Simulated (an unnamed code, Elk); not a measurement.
Deep levels in HoHg

```
Ho Hg
1.0
     3.66000    0.00000    0.00000
     0.00000    3.66000    0.00000
     0.00000    0.00000    3.66000
Ho Hg
1 1
Direct
  0.50000 0.50000 0.50000
  0.00000 0.00000 0.00000
```

Atom numbers follow the list: Ho1, Hg2.

The geometry is COD entry 1523865, unchecked; take it as a test cell.

Where the f shell is localised, expect the real compound to differ from this run without U.

Runs of this kind can end on a higher state of the open shell or of the magnetic order, so this needn't be the ground state of the method.

Theory: Elk 11.2.3 with local patches, DFT, PBE, all-electron APW+lo, Dirac cores, scalar-relativistic bands.

Settings: a Γ-centred 9×9×9 k mesh, Fermi–Dirac smearing of 0.0272 eV, R·Kmax = 8 on the mean sphere radius, lmax = 10, spin-polarised from start moments Ho1 up, ending with a cell moment of 3.46 μB; the unnamed code's LAPW agrees with Elk's plain run of this crystal in finding no gap and within 0.2 μB a magnetic atom in the moment (where the two part, Elk's levels and gaps are left out).

Levels are Kohn–Sham eigenvalues in eV below the Fermi level. Cores are solved by the Dirac equation on point nuclei, without Breit or QED terms; the bands are scalar-relativistic. These are initial-state values: measured binding energies are usually larger (except deep s levels of the heaviest atoms), while splittings and shifts carry over better.

Ho1 (sphere radius 2.77 bohr, 65.18 e inside): 1s 55435.6, 2s 9266.0, 2p1/2 8818.2, 2p3/2 7961.2, 3s 2068.5, 3p1/2 1872.80, 3p3/2 1693.80, 3d3/2 1358.63, 3d5/2 1319.53, 4s 407.30, 4p1/2 329.59, 4p3/2 289.39, 4d3/2 161.53, 4d5/2 154.23
Hg2 (sphere radius 2.77 bohr, 79.07 e inside): 1s 83047.5, 2s 14704.9, 2p1/2 14105.8, 2p3/2 12157.7, 3s 3487.7, 3p1/2 3218.4, 3p3/2 2786.9, 3d3/2 2342.4, 3d5/2 2249.9, 4s 765.27, 4p1/2 649.93, 4p3/2 545.73, 4d3/2 357.54, 4d5/2 338.12, 4f5/2 95.96, 4f7/2 91.77, 5s 115.63

What are the spin–orbit splittings of the core shells of Ho1?

2p 857.0 eV, 3p 179.0 eV, 3d 39.1 eV, 4p 40.2 eV, 4d 7.3 eV.

Wall-clock times with 2 atoms in the input: unnamed code, 16 min on one thread of Arm Neoverse V2. Some hosts were shared, and the unnamed code was a development build.
